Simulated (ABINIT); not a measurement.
# NaCN (Imm2) in ABINIT: reference runs

Aim: a first look at NaCN with PBE, on the cell as given.

All numbers are computed with ABINIT 10.8.3 (patched build); they aren't measurements. Logs are shortened: lines on timing, memory, paths and dates and some standing lists are left out, and cuts for length are marked. The log counts tension as positive stress, the text compression.

## (1) Starting point

The structure is orthorhombic, space group Imm2 (No. 44). Conventional cell: a = 3.686 Å, b = 5.610 Å, c = 4.830 Å, α = 90.00°, β = 90.00°, γ = 90.00°. Na (site symmetry mm2) is surrounded by 4 N at 2.54 to 2.88 Å and 4 C at 2.65 to 2.85 Å. N (site symmetry mm2) is surrounded by 1 C at 1.18 Å. C (site symmetry mm2) has 1 N at 1.18 Å as nearest neighbours.

The cell comes from a database or a generator and needn't be the stable form of this composition.

## (2) Single point, PBE

Input file run.abi:

```
# Pseudopotentials
pp_dirpath "./"
pseudos "Na.GGA_PBE-JTH.xml, N.GGA_PBE-JTH.xml, C.GGA_PBE-JTH.xml"

# Structure
structure "poscar:POSCAR"
natom 3
chkprim 0
chksymtnons 0
tolsym 1.0e-6

# Plane-wave basis
ecut 40.0
pawecutdg 62.0
pawxcdev 0
pawovlp 30

# k points
kptopt 1
ngkpt 9 9 9
nshiftk 1
shiftk 0.0 0.0 0.0

# Exchange and correlation
ixc 11

# Bands and occupations
nband 13
occopt 3
tsmear 0.00183747

# SCF cycle
nstep 100
tolvrs 1.0e-9

# Output
iomode 3
prtwf 0
prtden 0
prteig 0
prtebands 0
enunit 2
```

Input file POSCAR:

```
NaCN
1.0
   -1.8428260000      2.8052120000      2.4148660000
    1.8428260000     -2.8052120000      2.4148660000
    1.8428260000      2.8052120000     -2.4148660000
Na N C
1 1 1
Direct
    0.0114180000      0.0114180000      0.0000000000  Na
    0.3724510000      0.8724510000      0.5000000000  N
    0.6161310000      0.1161310000      0.5000000000  C
```

Potentials or basis: JTH PAW PBE v2.0.

Launch:

```bash
> abinit run.abi > log 2>&1
```

run.abo:

```text
.Version 10.8.3 of ABINIT
 Symmetries : space group Im m 2 (# 44); Bravais oI (body-center ortho.)
================================================================================
 Values of the parameters that define the memory need of the present run
     intxc =       0    ionmov =       0      iscf =      17    lmnmax =       8
     lnmax =       4     mgfft =      48  mpssoang =       2    mqgrid =    3001
     natom =       3  nloc_mem =       2    nspden =       1   nspinor =       1
    nsppol =       1      nsym =       4    n1xccc =       1    ntypat =       3
    occopt =       3   xclevel =       2
       mpw =        4094          nfft =      110592          nkpt =         125
 PAW method is used; the additional fine FFT grid is defined by:
   mgfftf=        60    nfftf =    216000
================================================================================
================================================================================

--------------------------------------------------------------------------------
------------- Echo of variables that govern the present computation ------------
--------------------------------------------------------------------------------
 -outvars: echo values of preprocessed input variables --------
            acell      1.0000000000E+00  1.0000000000E+00  1.0000000000E+00 Bohr
              amu      2.29897680E+01  1.40067400E+01  1.20110000E+01
          chkprim           0
      chksymtnons           0
             ecut      4.00000000E+01 Hartree
           enunit           2
                       outvar_i_n : Printing only first  50 k-points.
              ixc          11
                       outvar_i_n : Printing only first  50 k-points.
         kptrlatt        9    0    0      0    9    0      0    0    9
          kptrlen      6.26838559E+01
            natom           3
            nband          13
            ngfft          48      48      48
          ngfftdg          60      60      60
             nkpt         125
            nstep         100
             nsym           4
           ntypat           3
                       prtocc : prtvol=0, do not print more k-points.
           occopt           3
        pawecutdg      6.20000000E+01 Hartree
          pawovlp      3.0000000000E+01
         pawxcdev           0
           prtden           0
        prtebands           0
           prteig           0
            prtwf           0
            rprim     -3.4824364377E+00  5.3010824051E+00  4.5634353708E+00
                       3.4824364377E+00 -5.3010824051E+00  4.5634353708E+00
                       3.4824364377E+00  5.3010824051E+00 -4.5634353708E+00
          spgroup          44
           tolsym      1.00000000E-06
           tolvrs      1.00000000E-09
           tsmear      1.83747000E-03 Hartree
            typat      1  2  3
           useylm           1
                       outvars : Printing only first  50 k-points.
           xangst     -1.1855147194E-19 -8.1277365224E-19  5.5145879976E-02
                       1.8428260000E+00  3.1428323103E-16  1.7988385131E+00
                      -1.0229739278E-16  2.8052120000E+00  5.6088160689E-01
            xcart     -2.2402981378E-19 -1.5359196051E-18  1.0421061013E-01
                       3.4824364377E+00  5.9390923262E-16  3.3993121346E+00
                      -1.9331405575E-16  5.3010824051E+00  1.0599126261E+00
             xred      1.1418000000E-02  1.1418000000E-02  1.4616487061E-20
                       3.7245100000E-01  8.7245100000E-01  5.0000000000E-01
                       6.1613100000E-01  1.1613100000E-01  5.0000000000E-01
            znucl       11.00000    7.00000    6.00000

================================================================================

 chkinp: Checking input parameters for consistency.

================================================================================
== DATASET  1 ==================================================================

--- !DatasetInfo
iteration_state: {dtset: 1, }
dimensions: {natom: 3, nkpt: 125, mband: 13, nsppol: 1, nspinor: 1, nspden: 1, mpw: 4094, }
cutoff_energies: {ecut:  40.0, pawecutdg:  62.0, }
electrons: {nelect:   1.80000000E+01, charge:   0.00000000E+00, occopt:   3.00000000E+00, tsmear:   1.83747000E-03, }
meta: {optdriver: 0, ionmov: 0, optcell: 0, iscf: 17, paral_kgb: 0, }
...

 Exchange-correlation functional for the present dataset will be:
  GGA: Perdew-Burke-Ernzerhof functional - ixc=11
  J.P.Perdew, K.Burke, M.Ernzerhof, PRL 77, 3865 (1996)

 Real(R)+Recip(G) space primitive vectors, cartesian coordinates (Bohr,Bohr^-1):
 R(1)= -3.4824364  5.3010824  4.5634354  G(1)=  0.0000000  0.0943204  0.1095666
 R(2)=  3.4824364 -5.3010824  4.5634354  G(2)=  0.1435776  0.0000000  0.1095666
 R(3)=  3.4824364  5.3010824 -4.5634354  G(3)=  0.1435776  0.0943204  0.0000000
 Unit cell volume ucvol=  3.3697653E+02 bohr^3
 Angles (23,13,12)=  1.27065798E+02  9.45570545E+01  1.08530924E+02 degrees

 Coarse grid specifications (used for wave-functions):

 getcut: wavevector=  0.0000  0.0000  0.0000  ngfft=  48  48  48
         ecut(hartree)=     40.000   => boxcut(ratio)=   2.15840

 Fine grid specifications (used for densities):

 getcut: wavevector=  0.0000  0.0000  0.0000  ngfft=  60  60  60
         ecut(hartree)=     62.000   => boxcut(ratio)=   2.16667

--- Pseudopotential description ------------------------------------------------
- pspini: atom type   1  psp file is ./Na.GGA_PBE-JTH.xml
 Pseudopotential format is: paw10
 basis_size (lnmax)=  4 (lmn_size=  8), orbitals=   0   0   1   1
 Spheres core radius: rc_sph= 1.60198715
 Shapefunction is SIN type: shapef(r)=[sin(pi*r/rshp)/(pi*r/rshp)]**2
 Radius for shape functions =  1.40530451
 Compensation charge density is not taken into account in XC energy/potential

- pspini: atom type   2  psp file is ./N.GGA_PBE-JTH.xml
 Pseudopotential format is: paw10
 basis_size (lnmax)=  4 (lmn_size=  8), orbitals=   0   0   1   1
 Spheres core radius: rc_sph= 1.20497474
 Shapefunction is SIN type: shapef(r)=[sin(pi*r/rshp)/(pi*r/rshp)]**2
 Radius for shape functions =  1.00243812
 Compensation charge density is not taken into account in XC energy/potential

- pspini: atom type   3  psp file is ./C.GGA_PBE-JTH.xml
 Pseudopotential format is: paw10
 basis_size (lnmax)=  4 (lmn_size=  8), orbitals=   0   0   1   1
 Spheres core radius: rc_sph= 1.50736703
 Shapefunction is SIN type: shapef(r)=[sin(pi*r/rshp)/(pi*r/rshp)]**2
 Radius for shape functions =  1.30052589
 Compensation charge density is not taken into account in XC energy/potential

   4.60286728E+02                                ecore*ucvol(ha*bohr**3)
--------------------------------------------------------------------------------

================================================================================

--- !BeginCycle
iteration_state: {dtset: 1, }
solver: {iscf: 17, nstep: 100, nline: 4, wfoptalg: 10, }
tolerances: {tolvrs: 1.00E-09, }
...

     iter   Etot(hartree)      deltaE(h)  residm     nres2
 ETOT  1  -63.899396279741    -6.390E+01 3.140E-01 5.234E+01
 ETOT  2  -63.913287332206    -1.389E-02 1.754E-02 1.011E+01
 ETOT  3  -63.908667763589     4.620E-03 3.463E-03 1.685E+00
 ETOT  4  -63.907631201676     1.037E-03 1.137E-03 1.662E-01
 ETOT  5  -63.907852125822    -2.209E-04 6.318E-04 4.128E-02
 ETOT  6  -63.907898855249    -4.673E-05 5.148E-04 2.781E-03
 ETOT  7  -63.907913690107    -1.483E-05 8.232E-04 9.495E-05
 ETOT  8  -63.907914332049    -6.419E-07 5.067E-04 1.445E-05
 ETOT  9  -63.907914421343    -8.929E-08 7.022E-04 7.311E-07
 ETOT 10  -63.907914422056    -7.129E-10 2.540E-04 1.076E-07
 ETOT 11  -63.907914422817    -7.606E-10 2.842E-04 8.241E-09
 ETOT 12  -63.907914422834    -1.747E-11 8.180E-05 1.554E-09
 ETOT 13  -63.907914422840    -5.258E-12 8.490E-05 1.550E-10

 At SCF step   13       nres2   =  1.55E-10 < tolvrs=  1.00E-09 =>converged.

 Cartesian components of stress tensor (hartree/bohr^3)
  sigma(1 1)=  3.82044481E-06  sigma(3 2)=  0.00000000E+00
  sigma(2 2)= -1.16164014E-06  sigma(3 1)=  0.00000000E+00
  sigma(3 3)= -1.01017098E-05  sigma(2 1)=  0.00000000E+00

--- !ResultsGS
iteration_state: {dtset: 1, }
comment   : Summary of ground state results
lattice_vectors:
- [ -3.4824364,   5.3010824,   4.5634354, ]
- [  3.4824364,  -5.3010824,   4.5634354, ]
- [  3.4824364,   5.3010824,  -4.5634354, ]
lattice_lengths: [   7.81369,    7.81369,    7.81369, ]
lattice_angles: [127.066,  94.557, 108.531, ] # degrees, (23, 13, 12)
lattice_volume:   3.3697653E+02
convergence: {deltae: -5.258E-12, res2:  1.550E-10, residm:  8.490E-05, diffor: null, }
etotal    :  -6.39079144E+01
entropy   :   0.00000000E+00
fermie    :   1.71465845E-02
cartesian_stress_tensor: # hartree/bohr^3
- [  3.82044481E-06,   0.00000000E+00,   0.00000000E+00, ]
- [  0.00000000E+00,  -1.16164014E-06,   0.00000000E+00, ]
- [  0.00000000E+00,   0.00000000E+00,  -1.01017098E-05, ]
pressure_GPa:   7.2993E-02
xred      :
- [  1.1418E-02,   1.1418E-02,   1.4616E-20, Na]
- [  3.7245E-01,   8.7245E-01,   5.0000E-01,  N]
- [  6.1613E-01,   1.1613E-01,   5.0000E-01,  C]
cartesian_forces: # hartree/bohr
- [ -1.60472963E-19,   1.62148153E-20,   1.24330075E-03, ]
- [ -9.74494394E-20,  -4.27705715E-20,   1.23095155E-03, ]
- [  2.57922402E-19,   2.65557562E-20,  -2.47425230E-03, ]
force_length_stats: {min:   1.23095155E-03, max:   2.47425230E-03, mean:   1.64950153E-03, }
...

 Integrated electronic density in atomic spheres:
 ------------------------------------------------
 Atom  Sphere_radius  Integrated_density
    1        1.60199          7.62071540
    2        1.20497          2.67174607
    3        1.50737          2.67066066

================================================================================

 ----iterations are completed or convergence reached----

 Mean square residual over all n,k,spin=   10.604E-08; max=  84.895E-06
 reduced coordinates (array xred) for    3 atoms
       0.011418000000      0.011418000000      0.000000000000
       0.372451000000      0.872451000000      0.500000000000
       0.616131000000      0.116131000000      0.500000000000
 rms dE/dt=  7.9966E-03; max dE/dt=  1.0844E-02; dE/dt below (all hartree)
    1      -0.006121016035     -0.006121016035      0.006121016035
    2      -0.006064661257     -0.006064661257      0.006064661257
    3       0.010843797051      0.010843797051     -0.010843797051

 cartesian coordinates (angstrom) at end:
    1     -0.00000000000000    -0.00000000000000     0.05514587997600
    2      1.84282600000000     0.00000000000000     1.79883851313200
    3     -0.00000000000000     2.80521200000000     0.56088160689200

 cartesian forces (hartree/bohr) at end:
    1     -0.00000000000000     0.00000000000000     0.00124330075045
    2     -0.00000000000000    -0.00000000000000     0.00123095155004
    3      0.00000000000000     0.00000000000000    -0.00247425230049
 frms,max,avg= 1.0101135E-03 2.4742523E-03   0.000E+00  0.000E+00  9.802E-05 h/b

 cartesian forces (eV/Angstrom) at end:
    1     -0.00000000000000     0.00000000000000     0.06393309512656
    2     -0.00000000000000    -0.00000000000000     0.06329807370915
    3      0.00000000000000     0.00000000000000    -0.12723116883571
 frms,max,avg= 5.1942123E-02 1.2723117E-01   0.000E+00  0.000E+00  5.040E-03 e/A
 length scales=  1.000000000000  1.000000000000  1.000000000000 bohr
              =  0.529177210544  0.529177210544  0.529177210544 angstroms
 Fermi (or HOMO) energy (hartree) =   0.01715   Average Vxc (hartree)=  -0.28990
 Eigenvalues (hartree) for nkpt= 125  k points:
 kpt#   1, nband= 13, wtk=  0.00137, kpt=  0.0000  0.0000  0.0000 (reduced coord)
  -1.87341   -0.84202   -0.84132   -0.83999   -0.64614   -0.19854   -0.14112   -0.12407
  -0.11620    0.12563    0.17701    0.23007    0.41102
      occupation numbers for kpt#   1
   2.00000    2.00000    2.00000    2.00000    2.00000    2.00000    2.00000    2.00000
   2.00000    0.00000    0.00000    0.00000    0.00000
 prteigrs : prtvol=0 or 1, do not print more k-points.

 Fermi (or HOMO) energy (eV) =   0.46658   Average Vxc (eV)=  -7.88847
 Eigenvalues (   eV  ) for nkpt= 125  k points:
 kpt#   1, nband= 13, wtk=  0.00137, kpt=  0.0000  0.0000  0.0000 (reduced coord)
 -50.97816  -22.91244  -22.89341  -22.85729  -17.58250   -5.40244   -3.83995   -3.37613
  -3.16190    3.41847    4.81676    6.26048   11.18456
 prteigrs : prtvol=0 or 1, do not print more k-points.

--- !EnergyTerms
iteration_state     : {dtset: 1, }
comment             : Components of total free energy in Hartree
kinetic             :  1.80926718620299E+01
hartree             :  2.20180222195029E+01
xc                  : -7.46632159466090E+00
Ewald energy        : -3.14539247328718E+01
psp_core            :  1.36593113259759E+00
local_psp           : -5.39472295612006E+01
PAW spherical_terms : -1.25170635460432E+01
internal            : -6.39079142206460E+01
'-kT*entropy'       :  1.40993264930297E-15
total_energy        : -6.39079142206460E+01
total_energy_eV     : -1.73902293803302E+03
...

--- !EnergyTermsDC
iteration_state     : {dtset: 1, }
comment             : '"Double-counting" decomposition of free energy'
band_energy         : -1.12680462773158E+01
Ewald energy        : -3.14539247328718E+01
psp_core            :  1.36593113259759E+00
xc_dc               : -2.07116347619957E+01
PAW spherical_terms : -1.84023978325385E+00
internal            : -6.39079144228395E+01
'-kT*entropy'       :  1.40993264930297E-15
total_energy_dc     : -6.39079144228395E+01
total_energy_dc_eV  : -1.73902294353499E+03
...

--- !EnergyTermsWithPAWCore
iteration_state     : {dtset: 1, }
comment             : 'Components of total free energy, including PAW core contributions'
Total energy        : -2.55318795090507E+02
Total energy DC     : -2.55318795292701E+02
Total energy (eV)   : -6.94757834906627E+03
Total energy DC (eV): -6.94757835456824E+03
...

 Cartesian components of stress tensor (hartree/bohr^3)
  sigma(1 1)=  3.82044481E-06  sigma(3 2)=  0.00000000E+00
  sigma(2 2)= -1.16164014E-06  sigma(3 1)=  0.00000000E+00
  sigma(3 3)= -1.01017098E-05  sigma(2 1)=  0.00000000E+00

-Cartesian components of stress tensor (GPa)         [Pressure=  7.2993E-02 GPa]
- sigma(1 1)=  1.12401367E-01  sigma(3 2)=  0.00000000E+00
- sigma(2 2)= -3.41766329E-02  sigma(3 1)=  0.00000000E+00
- sigma(3 3)= -2.97202565E-01  sigma(2 1)=  0.00000000E+00

== END DATASET(S) ==============================================================
================================================================================

 -outvars: echo values of variables after computation  --------
            acell      1.0000000000E+00  1.0000000000E+00  1.0000000000E+00 Bohr
           etotal     -6.3907914423E+01
            fcart     -1.6047296272E-19  1.6214815330E-20  1.2433007505E-03
                      -9.7449439409E-20 -4.2770571520E-20  1.2309515500E-03
                       2.5792240213E-19  2.6555756190E-20 -2.4742523005E-03
            rprim     -3.4824364377E+00  5.3010824051E+00  4.5634353708E+00
                       3.4824364377E+00 -5.3010824051E+00  4.5634353708E+00
                       3.4824364377E+00  5.3010824051E+00 -4.5634353708E+00
           strten      3.8204448107E-06 -1.1616401408E-06 -1.0101709848E-05
                       0.0000000000E+00  0.0000000000E+00  0.0000000000E+00
           xangst     -1.1855147194E-19 -8.1277365224E-19  5.5145879976E-02
                       1.8428260000E+00  3.1428323103E-16  1.7988385131E+00
                      -1.0229739278E-16  2.8052120000E+00  5.6088160689E-01
             xred      1.1418000000E-02  1.1418000000E-02  1.4616487061E-20
                       3.7245100000E-01  8.7245100000E-01  5.0000000000E-01
                       6.1613100000E-01  1.1613100000E-01  5.0000000000E-01
 Calculation completed.
```

Wall time 4.3 min (1 thread of Arm Neoverse V1, shared host); peak memory 0.3 GiB.

Results:

| Property | Result |
| --- | --- |
| Free energy | -1739.0229 eV |
| Pressure | 0.1 GPa |
| Largest force | 0.127 eV/Å |
| Band gap on the k mesh | 5.29 eV, indirect (least direct gap 5.32 eV) |

Forces in eV/Å, atoms in the order of the input:
```
Na   0.000  0.000  0.064
N    0.000  0.000  0.063
C    0.000  0.000 -0.127
```

Stress tensor (GPa, compression positive):
```
-0.11  0.00  0.00
 0.00  0.03  0.00
 0.00  0.00  0.30
```

Levels at points of the mesh, in eV from the valence-band top:
```tsv
k point	band 5	band 6	band 7	band 8	band 9	band 10	band 11	band 12	band 13
(0.00, 0.00, 0.00)	-15.31	-3.13	-1.57	-1.11	-0.89	5.69	7.09	8.53	13.45
```

Caveat: the atomic spheres overlap; an odd mesh through Γ misses points on the zone boundary, where band edges often lie. A hybrid or GW would open this gap; PBE tends to underestimate it.
